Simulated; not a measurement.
**One structure, 3 elements: TiO2, ZrO2, HfO2**

Plane-wave DFT with scalar-relativistic PAW potentials, cutoff 420 eV, Γ-centred meshes chosen by cell and gap, Gaussian smearing with energies taken to zero width. Every cell was relaxed (cell and atoms) in a run of its own, within the symmetry of its start. Functional: PBE.

All members share space group P2_1/c and the same sites; only the element on one set of sites changes (Ti, Zr, Hf). Members needn't be the stable form of their composition. Energies over the elements, where given, are against the elements' standard states in the same functional (H₂, N₂, O₂ and halogens uncorrected, Hg as a solid). The first member:

Space group P2_1/c (No. 14). a = 4.854 Å, b = 4.905 Å, c = 5.104 Å, α = 90.00°, β = 100.27°, γ = 90.00°
| atom | site | symmetry | x | y | z |
| --- | --- | --- | --- | --- | --- |
| Ti | 4e | 1 | 0.2757 | 0.4419 | 0.7174 |
| O | 4e | 1 | 0.4500 | 0.7414 | 0.9560 |
| O | 4e | 1 | 0.0608 | 0.3188 | 0.3565 |

Q: How do size, gap and binding change down the group?

A:
| compound | V (Å³/atom) | a (Å) | b (Å) | c (Å) | gap on mesh (eV) | energy over elements (eV/atom) |
| --- | --- | --- | --- | --- | --- | --- |
| TiO2 | 9.96 | 4.854 | 4.905 | 5.104 | 2.37 | -2.985 |
| ZrO2 | 12.02 | 5.190 | 5.242 | 5.378 | 3.65 | -3.421 |
| HfO2 | 11.83 | 5.161 | 5.212 | 5.352 | 4.04 | -3.461 |

Over the series the volume has no steady trend down the group (least for Ti); the gap widens; binding against the elements strengthens. Hf is no larger than Zr here (11.83 against 12.02 Å³/atom), as one expects from the lanthanide contraction and relativistic shrinking of 6s.

Spin-orbit coupling is left out, which matters for the bands of heavy elements.

Run times: 7 timed runs behind this (inputs of 2 to 12 atoms) took 5.6 s to 2.6 min of wall time each (median 31 s), on 1 to 8 threads of various Arm Neoverse and Intel Xeon processors (where recorded). Launch command of the longest: `dft run input.yaml --threads 2 --pin off --max-ram 5120MiB --backend cpu --events-out ev --progress --plain --runs-dir out`. Some hosts were shared with other jobs. The program was a development build.
